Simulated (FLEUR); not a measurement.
# GdB2 (P6/mmm) in FLEUR: single point with PBE

Aim: the single point of GdB2 with PBE.

Program: FLEUR MaX-R8.1 (later development tree). These are calculated values, not measurements. Logs are shortened: lines on timing, memory, paths and dates and some standing lists are left out, and cuts for length are marked.

### Step 1. The crystal as given

Symmetry: P6/mmm, No. 191, hexagonal system. Conventional cell: a = 3.302 Å, b = 3.302 Å, c = 3.946 Å, α = 90.00°, β = 90.00°, γ = 120.00°. Gd (site symmetry 6/mmm) is surrounded by 12 B at 2.74 Å. Around B (site symmetry -6m2) lie 3 B at 1.91 Å.

The cell comes from a database or a generator and needn't be the stable form of this composition.

### Step 2. Single point, PBE, collinear spin, ferromagnetic start

inp.xml reads:

```xml
<?xml version="1.0" encoding="UTF-8" standalone="no"?>
<fleurInput fleurInputVersion="0.39">
   <comment>
      GdB2                                                                                                
   </comment>
   <calculationSetup>
      <cutoffs Kmax="4.44" Gmax="13.8" GmaxXC="13.8" numbands="0"/>
      <scfLoop itmax="60" minDistance="0.00001" maxIterBroyd="15" imix="Anderson" alpha="0.05" precondParam="0.0" spinf="2.0" sdNocoIR="T"/>
      <coreElectrons ctail="T" frcor="F" kcrel="0" coretail_lmax="0"/>
      <xcFunctional name="pbe" relativisticCorrections="F"/>
      <magnetism jspins="2"/>
      <soc l_soc="F" theta="0.0" phi="0.0" spav="F"/>
      <expertModes spex="0" secvar="F"/>
      <geometryOptimization l_f="T" forcealpha="1.0" forcemix="BFGS" epsdisp="0.0005" epsforce="0.0002"/>
      <ldaU l_linMix="F" mixParam="0.05" spinf="1.0"/>
   </calculationSetup>
   <cell>
      <bzIntegration valenceElectrons="24.0" mode="hist" fermiSmearingEnergy="0.00183747">
         <kPointListSelection listName="default-1"/>
         <!-- k-points included here -->
         <xi:include xmlns:xi="http://www.w3.org/2001/XInclude" href="kpts.xml"> </xi:include>
      </bzIntegration>
      <!-- symmetry operations included here -->
      <xi:include xmlns:xi="http://www.w3.org/2001/XInclude" href="sym.xml"> </xi:include>
      <bulkLattice scale="1.0">
         <bravaisMatrix>
            <row-1>    6.2399324665178062     0.0000000000000000     0.0000000000000000</row-1>
            <row-2>   -3.1199662331644165     5.4039400337766725     0.0000000000000000</row-2>
            <row-3>    0.0000000000000000     0.0000000000000000     7.4568914130157173</row-3>
         </bravaisMatrix>
      </bulkLattice>
   </cell>
   <atomSpecies>
      <species name="Gadolinium8.501" element="Gd" atomicNumber="64">
         <mtSphere radius="2.66" gridPoints="879" logIncrement="0.015"/>
         <atomicCutoffs lmax="10" lnonsphr="10"/>
         <electronConfig flipSpins="F">
            <coreConfig>(1s1/2) (2s1/2) (2p1/2) (2p3/2) (3s1/2) (3p1/2) (3p3/2) (4s1/2) (3d3/2) (3d5/2) (4p1/2) (4p3/2) (4d3/2) (4d5/2)</coreConfig>
            <valenceConfig>(5s1/2) (5p1/2) (5p3/2) (6s1/2) (4f5/2) (4f7/2) (5d3/2) (5d5/2)</valenceConfig>
            <stateOccupation state="(4f5/2)" spinUp="3.0" spinDown="0.0"/>
            <stateOccupation state="(4f7/2)" spinUp="4.0" spinDown="0.0"/>
            <stateOccupation state="(5d3/2)" spinUp="0.4" spinDown="0.0"/>
            <stateOccupation state="(5d5/2)" spinUp="0.6" spinDown="0.0"/>
         </electronConfig>
         <energyParameters s="6" p="5" d="5" f="4"/>
         <lo type="SCLO" l="0" n="5" eDeriv="0"/>
         <lo type="HELO" l="1" n="6" eDeriv="0"/>
         <lo type="HELO" l="1" n="6" eDeriv="1"/>
         <lo type="SCLO" l="2" n="5" eDeriv="2"/>
         <lo type="SCLO" l="3" n="4" eDeriv="2"/>
      </species>
      <species name="Boron (B)" element="B" atomicNumber="5">
         <mtSphere radius="1.62" gridPoints="553" logIncrement="0.018"/>
         <atomicCutoffs lmax="8" lnonsphr="8"/>
         <electronConfig flipSpins="F">
            <coreConfig>(1s1/2)</coreConfig>
            <valenceConfig>(2s1/2) (2p1/2) (2p3/2)</valenceConfig>
            <stateOccupation state="(2p1/2)" spinUp="0.166667" spinDown="0.166667"/>
            <stateOccupation state="(2p3/2)" spinUp="0.333333" spinDown="0.333333"/>
         </electronConfig>
         <energyParameters s="2" p="2" d="3" f="4"/>
         <lo type="SCLO" l="0" n="2" eDeriv="2"/>
         <lo type="SCLO" l="1" n="2" eDeriv="2"/>
         <lo type="SCLO" l="2" n="3" eDeriv="2"/>
      </species>
   </atomSpecies>
   <atomGroups>
      <atomGroup species="Gadolinium8.501">
         <relPos label="                   1">.0000000000 .0000000000 .0000000000</relPos>
         <force calculate="T" relaxXYZ="TTT"/>
      </atomGroup>
      <atomGroup species="Boron (B)">
         <relPos label="                   2">1.000/3.000 -1.000/3.000 1.000/2.000</relPos>
         <relPos label="                   3">-1.000/3.000 1.000/3.000 1.000/2.000</relPos>
         <force calculate="T" relaxXYZ="TTT"/>
      </atomGroup>
   </atomGroups>
   <output dos="F" band="F" slice="F">
      <checks vchk="F" cdinf="F"/>
      <bandDOS minEnergy="-.5*Htr" maxEnergy="0.5*Htr" sigma="0.015" storeEVData="T"/>
      <vacuumDOS vacdos="F" integ="F" star="F" nstars="0" locx1="0.0" locy1="0.0" locx2="0.0" locy2="0.0" nstm="0" tworkf="0.0"/>
      <unfoldingBand unfoldBand="F" supercellX="1" supercellY="1" supercellZ="1"/>
      <plotting iplot="0" polar="F">
         <plot TwoD="T" vec1="  1.0  0.0  0.0" vec2="  0.0  1.0  0.0" vec3="  0.0  0.0  1.0" zero="  0.0  0.0  0.0" file="plot"/>
      </plotting>
      <chargeDensitySlicing numkpt="0" minEigenval="0.0" maxEigenval="0.0" nnne="0" pallst="F"/>
      <specialOutput eonly="F"/>
      <moessbauerParams electricFieldGradient="T" isomerShift="T" coreHyperfine="T" valenceHyperfine="T"/>
      <magneticCircularDichroism mcd="F" energyLo="-10.0" energyUp="0.0"/>
   </output>
  <!-- We include the file relax.xml here to enable relaxations (see documentation) -->
  <xi:include xmlns:xi="http://www.w3.org/2001/XInclude" href="relax.xml"> <xi:fallback/> </xi:include>
</fleurInput>
```

crystal.txt reads:

```
GdB2
&input cartesian=F /
3.3020300589  0.0000000000  0.0000000000
-1.6510150294  2.8596419150  0.0000000000
0.0000000000  0.0000000000  3.9460170000
1.8897261246
1.0 1.0 1.0

3
64 0.0000000000  0.0000000000  0.0000000000 : 8.501
5 0.3333333333  0.6666666667  0.5000000000
5 0.6666666667  0.3333333333  0.5000000000

&kpt div1=9 div2=9 div3=7 gamma=T /
```

Potentials or basis: all-electron, FLAPW.

Started as:

```
> inpgen -f crystal.txt -profile fastHighL
> # inp.xml edited to the form shown
> fleur_MPI
```

The program printed:

```text
Welcome to FLEUR        (www.flapw.de)
      MaX-Release 8.1          (www.max-centre.eu)

 ========== k-point set info ==========
 Selected k-point list: default-1
 k-point list type: mesh
 9 x 9 x 7
 Number of k points: 48

 ------------Calculation Setup---------------------------
 Number of MPI-tasks      :            1
 Number of PE/node        :            1
 Number of OMP-threads    :            1
 Most efficient MPI parallelization for:
           1           2           3           4           6           8          12          16          24          48
 Additional eigenvalue parallelization possible
 Number of basis functions:          493
 Approximate size of matrices (H+S) per k-point:         0.004 GB
 --------------------------------------------------------
Nuclear radius smaller than smallest radial mesh point for atom type 2 -- skipping its core isomer shift
Nuclear radius smaller than smallest radial mesh point for atom type 2 -- skipping its isomer shift
 Iteration:     1   Distance:      12.56075878 me/bohr^3
Nuclear radius smaller than smallest radial mesh point for atom type 2 -- skipping its core isomer shift
Nuclear radius smaller than smallest radial mesh point for atom type 2 -- skipping its isomer shift
 Iteration:     2   Distance:      10.94196620 me/bohr^3
Nuclear radius smaller than smallest radial mesh point for atom type 2 -- skipping its core isomer shift
Nuclear radius smaller than smallest radial mesh point for atom type 2 -- skipping its isomer shift
 Iteration:     3   Distance:       6.30511813 me/bohr^3
Nuclear radius smaller than smallest radial mesh point for atom type 2 -- skipping its core isomer shift
Nuclear radius smaller than smallest radial mesh point for atom type 2 -- skipping its isomer shift
 Iteration:     4   Distance:       5.41644235 me/bohr^3
Nuclear radius smaller than smallest radial mesh point for atom type 2 -- skipping its core isomer shift
Nuclear radius smaller than smallest radial mesh point for atom type 2 -- skipping its isomer shift
 Iteration:     5   Distance:       2.77551023 me/bohr^3
Nuclear radius smaller than smallest radial mesh point for atom type 2 -- skipping its core isomer shift
Nuclear radius smaller than smallest radial mesh point for atom type 2 -- skipping its isomer shift
 Iteration:     6   Distance:       2.15839086 me/bohr^3
Nuclear radius smaller than smallest radial mesh point for atom type 2 -- skipping its core isomer shift
Nuclear radius smaller than smallest radial mesh point for atom type 2 -- skipping its isomer shift
 Iteration:     7   Distance:       0.63357647 me/bohr^3
Nuclear radius smaller than smallest radial mesh point for atom type 2 -- skipping its core isomer shift
Nuclear radius smaller than smallest radial mesh point for atom type 2 -- skipping its isomer shift
 Iteration:     8   Distance:       0.29587780 me/bohr^3
Nuclear radius smaller than smallest radial mesh point for atom type 2 -- skipping its core isomer shift
Nuclear radius smaller than smallest radial mesh point for atom type 2 -- skipping its isomer shift
 Iteration:     9   Distance:       0.08538222 me/bohr^3
Nuclear radius smaller than smallest radial mesh point for atom type 2 -- skipping its core isomer shift
Nuclear radius smaller than smallest radial mesh point for atom type 2 -- skipping its isomer shift
 Iteration:    10   Distance:       0.11823038 me/bohr^3
Nuclear radius smaller than smallest radial mesh point for atom type 2 -- skipping its core isomer shift
Nuclear radius smaller than smallest radial mesh point for atom type 2 -- skipping its isomer shift
 Iteration:    11   Distance:       0.01634007 me/bohr^3
Nuclear radius smaller than smallest radial mesh point for atom type 2 -- skipping its core isomer shift
Nuclear radius smaller than smallest radial mesh point for atom type 2 -- skipping its isomer shift
 Iteration:    12   Distance:       0.01640279 me/bohr^3
Nuclear radius smaller than smallest radial mesh point for atom type 2 -- skipping its core isomer shift
Nuclear radius smaller than smallest radial mesh point for atom type 2 -- skipping its isomer shift
 Iteration:    13   Distance:       0.00401651 me/bohr^3
Nuclear radius smaller than smallest radial mesh point for atom type 2 -- skipping its core isomer shift
Nuclear radius smaller than smallest radial mesh point for atom type 2 -- skipping its isomer shift
 Iteration:    14   Distance:       0.00316184 me/bohr^3
Nuclear radius smaller than smallest radial mesh point for atom type 2 -- skipping its core isomer shift
Nuclear radius smaller than smallest radial mesh point for atom type 2 -- skipping its isomer shift
 Iteration:    15   Distance:       0.00148141 me/bohr^3
Nuclear radius smaller than smallest radial mesh point for atom type 2 -- skipping its core isomer shift
Nuclear radius smaller than smallest radial mesh point for atom type 2 -- skipping its isomer shift
 Iteration:    16   Distance:       0.00121662 me/bohr^3
Nuclear radius smaller than smallest radial mesh point for atom type 2 -- skipping its core isomer shift
Nuclear radius smaller than smallest radial mesh point for atom type 2 -- skipping its isomer shift
 Iteration:    17   Distance:       0.00058395 me/bohr^3
Nuclear radius smaller than smallest radial mesh point for atom type 2 -- skipping its core isomer shift
Nuclear radius smaller than smallest radial mesh point for atom type 2 -- skipping its isomer shift
 Iteration:    18   Distance:       0.00026876 me/bohr^3
Nuclear radius smaller than smallest radial mesh point for atom type 2 -- skipping its core isomer shift
Nuclear radius smaller than smallest radial mesh point for atom type 2 -- skipping its isomer shift
 Iteration:    19   Distance:       0.00015601 me/bohr^3
Nuclear radius smaller than smallest radial mesh point for atom type 2 -- skipping its core isomer shift
Nuclear radius smaller than smallest radial mesh point for atom type 2 -- skipping its isomer shift
 Iteration:    20   Distance:       0.00005999 me/bohr^3
Nuclear radius smaller than smallest radial mesh point for atom type 2 -- skipping its core isomer shift
Nuclear radius smaller than smallest radial mesh point for atom type 2 -- skipping its isomer shift
 Iteration:    21   Distance:       0.00004536 me/bohr^3
Nuclear radius smaller than smallest radial mesh point for atom type 2 -- skipping its core isomer shift
Nuclear radius smaller than smallest radial mesh point for atom type 2 -- skipping its isomer shift
 Iteration:    22   Distance:       0.00000863 me/bohr^3
Nuclear radius smaller than smallest radial mesh point for atom type 2 -- skipping its core isomer shift
Nuclear radius smaller than smallest radial mesh point for atom type 2 -- skipping its isomer shift

 ********************************************************************
 Run finished successfully
 Stop message:
   Structural relaxation: Done
 ********************************************************************
```

Wall time 4.9 min (1 thread of Arm Neoverse V1, shared host); peak memory 0.09 GiB.

Results:

```yaml
Free_energy: -308313.5787 eV
Band_gap_on_the_k_mesh: none (metal or under the smearing width)
Net_moment: 7.21 μB per cell
Site_moments: Gd +7.05; B -0.01 μB
Valence_electrons_inside_the_program's_atomic_spheres: Gd 16.00; B 1.49 (radii Gd 2.66, B 1.62 bohr)
```

Core levels (eV from the Fermi level):
| atom | levels |
| --- | --- |
| 1 Gd | 1s1/2 -50044.2, 2s1/2 -8251.9, 2p1/2 -7834.5, 2p3/2 -7138.6, 3s1/2 -1824.2, 3p1/2 -1643.3, 3p3/2 -1500.7, 4s1/2 -363.6, 3d3/2 -1188.6, 3d5/2 -1157.5, 4p1/2 -293.3, 4p3/2 -261.5, 4d3/2 -145.7, 4d5/2 -140.0 |
| 2 B | 1s1/2 -172.5 |
| 3 B | 1s1/2 -172.5 |

Caveat: spin-orbit coupling is left out, which moves the levels of the heavy elements; a cell with one magnetic atom can't hold antiferromagnetic order, which such compounds often take; without U or exact exchange the f levels are misplaced, which can shift volumes. The state reached can hang on the start; a lower one may exist.
